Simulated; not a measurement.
MnRh:

```
Rh Mn
1.0
     3.04400    0.00000    0.00000
     0.00000    3.04400    0.00000
     0.00000    0.00000    3.04400
Rh Mn
1 1
Cartesian
  1.5220 1.5220 1.5220
  0.0000 0.0000 0.0000
```

Base run:

```yaml
Program: an electronic-structure code
Functional: PBE
Potentials_or_basis: built-in PAW
Cutoff: "420 eV (not typed: the program's choice for these potentials)"
k_mesh: 7 × 7 × 7
Occupations: fermi-dirac, width 0.05 eV
Spin: collinear spin, ferromagnetic start
Starting_moments: "[0.7565217391, 5.0434782609] μB"
Fixed_moment: 5.8 μB
```

Its results: pressure 16.1 GPa; site moments Rh +1.29; Mn +4.05 μB.

**Question.** The run is repeated on the same cell with these changes: fixed moment from 5.8 μB to 4.6 μB; moments at the start from [0.76, 5.04] to [0.6, 4.0]. What comes out?

**Answer.** Pressure 2.0 GPa; site moments Rh +0.74; Mn +3.65 μB.

Caveats: the total moment is fixed, so each spin has its own Fermi level; the thresholds are loose for stress.

Of two timed runs behind this (PBE single point; inputs of 2 atoms), the shorter took 1.4 s of wall time and the longer 2.1 s, on 2 threads of Arm Neoverse V1. The hosts were shared, so the times are rough. The program was a development build.
